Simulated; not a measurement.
**HfRh$_{3}$ under strain**

Computed with DFT PBEsol, scalar-relativistic, plane waves, PAW. (420 eV cutoff, 14×14×14 k-mesh, Gaussian smearing of 0.10 eV, no spin polarisation)

The relaxed crystal:

```
CELL_PARAMETERS angstrom
3.89465 0.00000 0.00000
0.00000 3.89465 0.00000
0.00000 0.00000 3.89465
ATOMIC_POSITIONS crystal
Hf 0.00000 0.00000 0.00000
Rh 0.00000 0.50000 0.50000
Rh 0.50000 0.00000 0.50000
Rh 0.50000 0.50000 0.00000
```

Deformation: c alone is stretched, the rest of the cell is held and the atoms relax, all within the symmetry that the strain leaves. Energies are extrapolated to zero smearing. Stress is positive in compression, on the Cartesian axes of the cell above.

Spin–orbit coupling is left out, which can shift energies with elements as heavy as these.

```tsv
strain (%)	ΔE (meV/atom)	a (Å)	b (Å)	c (Å)	σxx (GPa)	σyy (GPa)	σzz (GPa)
-4.5	37.2	3.895	3.895	3.719	10.00	10.00	18.62
-3.0	16.1	3.895	3.895	3.778	6.27	6.27	11.98
-1.5	3.9	3.895	3.895	3.836	2.97	2.97	5.75
+0.0	0.0	3.895	3.895	3.895	0.02	0.02	0.02
+1.5	3.7	3.895	3.895	3.953	-2.64	-2.64	-5.20
+3.0	14.3	3.895	3.895	4.011	-5.04	-5.04	-9.93
+4.5	31.1	3.895	3.895	4.070	-7.21	-7.21	-14.20
```

Cost: 7 runs of about 4.6 core-minutes in all, on Arm Neoverse V1 (shared hosts).